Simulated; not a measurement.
Strain response of LiPt2

Theory: DFT PBEsol, scalar-relativistic, plane waves, PAW. Settings: 420 eV cutoff, 8×8×8 k-mesh, Gaussian smearing of 0.10 eV, no spin polarisation.

The relaxed crystal:

```xyz
6
Lattice="0.0000 3.6738 3.6738 3.6738 0.0000 3.6738 3.6738 3.6738 0.0000" Properties=species:S:1:pos:R:3 pbc="T T T"
Li    3.6738    3.6738    3.6738
Li    5.5107    5.5107    5.5107
Pt    0.9184    0.9184    0.9184
Pt    0.9184    2.7553    2.7553
Pt    2.7553    2.7553    0.9184
Pt    2.7553    0.9184    2.7553
```

Deformation: all cell vectors scaled alike, the atoms relaxed, all within the symmetry that the strain leaves. Energies are extrapolated to zero smearing.

Spin–orbit coupling is left out, which can shift energies with elements as heavy as these.

```csv
strain (%),ΔE (meV/atom),a (Å),b (Å),c (Å)
-6.0,330.2,4.884,4.884,4.884
-4.0,134.8,4.988,4.988,4.988
-2.0,30.9,5.092,5.092,5.092
+0.0,0.0,5.196,5.196,5.196
+2.0,26.5,5.299,5.299,5.299
+4.0,97.7,5.403,5.403,5.403
+6.0,203.2,5.507,5.507,5.507
```

**Question.** What stiffness (1/V) d²E/dε² at zero strain does a cubic fit over all points give?

**Answer.** A cubic fit gives (1/V) d²E/dε² = 1440 GPa at zero strain (nine times the bulk modulus at fixed shape).

Cost: 7 of the runs behind this (PBEsol single point; inputs of 6 atoms) needed 5.6 to 7.3 s of wall time each (median 6.6 s), on one thread of Arm Neoverse V2. Launch command: `dft run input.yaml --threads 1 --pin off --max-ram 2560MiB --backend cpu --events-out ev --progress --plain --runs-dir out`. The hosts were shared with other jobs. The program was a development build.
